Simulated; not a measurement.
**SbAs: pressure against volume**

SbAs, R3m, a = 4.059 Å, c = 10.513 Å. The structure is a Materials Project entry; whether it is the stable form wasn't checked. The program: PBE+D3(BJ), PAW, 420 eV, Γ-centred 12×12×12 mesh on 2 atoms, Gaussian smearing 0.10 eV; no spin polarisation. Shape and atoms are relaxed at each volume; pressure is positive in compression.

```
V (Å³/atom) P (GPa)
     22.002     9.01
     22.752     6.10
     23.502     3.68
     24.252     1.64
     25.003     0.01
     25.753    -1.37
     26.503    -2.41
     27.503        ?
```

Question: Take V0 = 25.003 Å³/atom, count pressures from its P0 = 0.01 GPa, fit the third-order Birch–Murnaghan form to the other rows, and predict the missing pressure.

Answer: With the Eulerian strain f = ½[(V0/V)^(2/3) − 1] and y = (P − P0)/[3f(1 + 2f)^(5/2)], the form is the line y = B0 + 1.5 B0 (B0′ − 4) f. Rows (f, y): 0.04449, 54.5; 0.03246, 53.4; 0.02107, 52.4; 0.01027, 50.3; -0.00976, 49.5; -0.01905, 46.7. Means f = 0.01325, y = 51.133; Σ(Δf)² = 0.002988, ΣΔfΔy = 0.3419; the slope is their ratio. y = 49.62 + 114.4 f GPa, so B0 = 49.6 GPa and B0′ = 4 + 2 × (114.4)/(3 × 49.62) = 5.54. At V = 27.503, f = -0.03078, y = 46.10 and P = -3.62 GPa. The run gave -3.37 GPa, so the fit is 0.25 GPa too low, 2 % of the span of the series, against an rms of 0.03 GPa on the fitted rows. The row lies outside the fitted range. A fourth-order term fitted to the same rows gives P = -3.58 GPa at this row's volume (the line -3.62, the run -3.37), no gain.

Wall times with 2 atoms in the input, where recorded: PBE+D3(BJ) cell relaxation, 33 s on 2 threads of Intel Xeon 6975P-C (Granite Rapids); PBE+D3(BJ) fixed-volume relaxation (7 runs), 61 to 95 s each on one thread of Arm Neoverse V2. Launch command of the longest: `dft run input.yaml --threads 1 --pin off --max-ram 2560MiB --backend cpu --events-out ev --progress --plain --runs-dir out`. This isn't a like-for-like benchmark. The hosts were shared, and the program was a development build.
